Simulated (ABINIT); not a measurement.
Runs of ABINIT 10.8.3 (patched build) on TePd. The structure is hexagonal, space group P6_3/mmc (No. 194). The conventional cell has a = 4.152 Å, b = 4.152 Å, c = 5.672 Å, α = 90.00°, β = 90.00°, γ = 120.00°. Te (site symmetry -6m2) has 6 Pd at 2.79 Å as nearest neighbours. Pd (site symmetry -3m) has 6 Te at 2.79 Å and 2 Pd at 2.84 Å as nearest neighbours. 

```tsv
task	level	k mesh	mesh quality	gap on the mesh (eV)	pressure (GPa)
band structure	LDA	7 × 7 × 5	not flagged	none	(a)
single point	LDA	3 × 3 × 2	coarse	none	-2.0
band structure	LDA-PZ	7 × 7 × 5	not flagged	none	-2.4
single point	LDA	6 × 6 × 4	not flagged	none	-2.6
single point	LDA	4 × 4 × 3	coarse	none	-2.4
single point	LDA	9 × 9 × 6	not flagged	none	-2.6
```

Alike in all rows: potentials or basis JTH PAW LDA v2.0; no spin polarisation; cell as given; cutoff (eV) 626; smearing fermi-dirac 0.05 eV.

Task: Estimate the missing entries.

Result: (a) -2.5.

Caveats: some runs use coarse meshes.

A k mesh can miss the band edges, and the runs leave out spin-orbit coupling on Pd, Te.

A gap of «none» marks a metal or a gap under the smearing width.

Not every run made on this cell is shown here.

Wall time of the runs with 4 atoms in the input: LDA single point (4 runs), 37 s to 3.7 min each; LDA band structure, 7.1 min; LDA-PZ band structure, 7.5 min. They ran on one thread of Arm Neoverse V1 or Intel Xeon 6975P-C (Granite Rapids). Launch command: `abinit run.abi > log 2>&1`. Each time covers all that its run computed. The hosts were shared with other jobs.
